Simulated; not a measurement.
Density of states of HfTeSe4 (P2/m, a = 6.438 Å, b = 3.858 Å, c = 6.822 Å, α = 90.00°, β = 90.57°, γ = 90.00°), in states per eV and primitive cell, averaged over bins of 0.3 eV. Method: DFT r2SCAN, scalar-relativistic, plane waves, PAW.

Settings: cutoff 500 eV, Γ-centred mesh 4×8×4 on the computed 6-atom cell, Gaussian smearing of 0.02 eV; no spin polarisation.

The cell is relaxed at this level. The states (both spins) are summed by tetrahedra on a 6×12×6 mesh at the self-consistent density. Energies are bin centres; the table starts no lower than −8 eV and ends at 6 eV, or lower where the solved bands end.

The gap is 1.06 eV at this level, with the zero inside it.

```tsv
E − E_F (eV)	total	Se 4p	Hf 5d	Te 5p	Se 4s	Hf 6s
-6.30	0.65	0.31	0.05	0.28	0.01	0.00
-6.00	2.18	1.06	0.11	0.89	0.09	0.00
-5.70	6.06	3.04	0.35	2.32	0.29	0.00
-5.40	1.33	0.65	0.07	0.53	0.06	0.00
-5.10	5.14	2.77	0.29	1.68	0.16	0.16
-4.80	4.20	2.46	0.30	0.95	0.16	0.27
-4.50	4.31	2.71	0.21	0.75	0.20	0.38
-4.20	2.79	1.66	0.12	0.64	0.13	0.20
-3.90	0.49	0.43	0.05	0.01	0.00	0.00
-3.60	2.82	2.26	0.42	0.04	0.03	0.02
-3.30	7.24	5.54	1.27	0.14	0.12	0.03
-3.00	8.00	5.90	1.61	0.17	0.14	0.02
-2.70	5.40	4.31	0.66	0.13	0.11	0.02
-2.40	5.84	4.98	0.49	0.10	0.08	0.02
-2.10	6.25	5.51	0.37	0.10	0.05	0.01
-1.80	6.46	5.86	0.28	0.08	0.04	0.01
-1.50	4.46	3.94	0.23	0.09	0.03	0.01
-1.20	4.02	3.30	0.31	0.08	0.01	0.00
-0.90	2.08	1.59	0.20	0.03	0.01	0.00
-0.60	0.26	0.21	0.01	0.00	0.00	0.00
-0.30	0.00	0.00	0.00	0.00	0.00	0.00
0.00	0.00	0.00	0.00	0.00	0.00	0.00
0.30	0.00	0.00	0.00	0.00	0.00	0.00
0.60	0.08	0.02	0.03	0.03	0.00	0.00
0.90	4.04	0.77	1.60	1.43	0.09	0.03
1.20	4.98	1.11	2.26	1.31	0.09	0.03
1.50	5.31	1.66	1.83	1.48	0.09	0.01
1.80	4.06	1.47	1.23	1.09	0.07	0.01
2.10	4.95	1.95	1.36	1.30	0.08	0.01
2.40	6.61	2.34	2.85	1.02	0.07	0.02
2.70	5.54	1.98	2.37	0.83	0.05	0.05
3.00	4.42	1.45	2.16	0.54	0.02	0.07
3.30	0.01	0.00	0.00	0.00	0.00	0.00
3.60	0.00	0.00	0.00	0.00	0.00	0.00
3.90	1.25	0.33	0.67	0.01	0.06	0.02
4.20	3.32	0.91	1.74	0.02	0.15	0.04
4.50	3.36	0.99	1.69	0.01	0.14	0.07
4.80	3.68	1.05	1.78	0.01	0.18	0.05
5.10	2.62	0.52	0.90	0.01	0.14	0.10
5.40	1.84	0.23	0.18	0.00	0.06	0.31
5.70	2.90	0.30	0.13	0.01	0.07	0.49
```

The columns after the total are the main Löwdin projections on the occupied valence shells of the potentials; 2 others are left out. The rest of the total lies in those, in shells that are empty in the free atom, which aren't projected, and between the atoms.

Spin-orbit coupling is left out, which matters for the bands of heavy elements. The cell holds layers, and where no dispersion correction was added their binding is poorly described.

Whether HfTeSe4 exists in this form wasn't checked.

Cost: 1 run of about 5 core-minutes, on Arm Neoverse V1 (shared hosts).